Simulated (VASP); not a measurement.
## Te2Pt: single point with PBEsol+U

The system is Te2Pt.

```xyz
6
Lattice="4.0180 0.0000 0.0000 -4.0180 6.9594 0.0000 0.0000 0.0000 5.2120" Properties=species:S:1:pos:R:3 pbc="T T T"
Pt    0.0000    0.0000    0.0000
Pt   -2.0090    3.4797    0.0000
Te    0.0000    2.3198    1.3030
Te    2.0090    1.1599    3.9090
Te   -2.0090    5.7995    1.3030
Te    0.0000    4.6396    3.9090
```

| Property | Result |
| --- | --- |
| Program | VASP 6.6.1 |
| Task | single point |
| Functional | PBEsol |
| Potentials or basis | VASP PAW PBE potentials, release 64 (Pt, Te) |
| Cutoff | 520 eV |
| k mesh | 7 × 4 × 5 |
| Occupations | gaussian, width 0.05 eV |
| Spin | collinear spin, ferromagnetic start |
| Starting moments | [0.5, 0.5, 0.0, 0.0, 0.0, 0.0] μB |
| Hubbard terms | Pt d U = 2 eV |

```json
{
  "Pressure": "2.2 GPa",
  "Largest force": "0.561 eV/Å",
  "Band gap on the k mesh": "none (metal or under the smearing width)",
  "Net moment": "0.00 μB per cell",
  "Valence electrons inside the program's atomic spheres": "Pt 9.62; Te 3.34"
}
```

Forces in eV/Å, atoms in the order of the input:
```
Pt   0.000  0.000  0.000
Pt   0.000  0.000  0.000
Te   0.000 -0.019  0.561
Te   0.000  0.019 -0.561
Te   0.000 -0.019  0.561
Te   0.000  0.019 -0.561
```

Stress tensor (GPa, compression positive):
```
 2.45  0.00  0.00
 0.00  2.26 -0.26
 0.00 -0.26  1.93
```

Levels at points of the mesh, in eV from the Fermi level:
Spin up:
```csv
k point,band 20,band 21,band 22,band 23,band 24,band 25
"(0.00, 0.00, 0.00)",-0.54,-0.53,0.15,1.10,1.10,1.35
"(0.00, 0.50, 0.00)",-1.95,-1.01,-1.01,1.33,1.33,1.99
```
Spin down:
```csv
k point,band 20,band 21,band 22,band 23,band 24,band 25
"(0.00, 0.00, 0.00)",-0.54,-0.53,0.15,1.10,1.10,1.35
"(0.00, 0.50, 0.00)",-1.95,-1.01,-1.01,1.33,1.33,1.99
```

Eigenvalues of the final occupation matrices:
```csv
site,spin,trace,eigenvalues
site 1 d,1,4.17,0.75 0.75 0.89 0.89 0.89
site 1 d,2,4.17,0.75 0.75 0.89 0.89 0.89
site 2 d,1,4.17,0.75 0.75 0.89 0.89 0.89
site 2 d,2,4.17,0.75 0.75 0.89 0.89 0.89
```

Wall time 5.6 min on 1 thread of AMD EPYC 9R14 (Zen 4), on a shared host, peak memory 0.56 GiB.

Caveat: the PAW data sets were made with another functional, which shifts forces and pressure a little; the U is typed as a test and isn't derived for this compound. The state reached can hang on the start; a lower one may exist.
